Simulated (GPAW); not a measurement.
MnPt3:

```
CELL_PARAMETERS angstrom
3.90000 0.00000 0.00000
0.00000 3.90000 0.00000
0.00000 0.00000 3.90000
ATOMIC_POSITIONS crystal
Pt 0.50000 0.50000 0.00000
Pt 0.50000 0.00000 0.50000
Pt 0.00000 0.50000 0.50000
Mn 0.00000 0.00000 0.00000
```

Base run:

```yaml
Program: GPAW 26.7.0
Functional: PBE
Potentials_or_basis: GPAW PAW data sets (gpaw-data 1.2.1)
Cutoff: 600 eV
Basis: pw
k_mesh: 7 × 7 × 7
Occupations: fermi-dirac, width 0.05 eV
Spin: collinear spin, ferromagnetic start
Starting_moments: "[0.0, 0.0, 0.0, 4.0] μB"
```

Its results: band gap on the k mesh none (metal or under the smearing width); pressure 4.8 GPa; net moment 4.21 μB per cell; site moments Pt +0.15; Mn +3.65 μB.

Question: The run is repeated on the same cell with these changes: hubbard terms from none to Pt d U = 1 eV. What comes out?

Answer: Band gap on the k mesh none (metal or under the smearing width); pressure 3.7 GPa; net moment 4.35 μB per cell; site moments Pt +0.19; Mn +3.67 μB.

Caveats: the U is typed as a test and isn't derived for this compound (some runs).

Wall times with 4 atoms in the input: PBE+U single point, 1.9 min; PBE single point, 1.9 min. They ran on one thread of Arm Neoverse V2. The times give a sense of scale, and aren't a controlled comparison. The hosts were shared, so the times are rough.
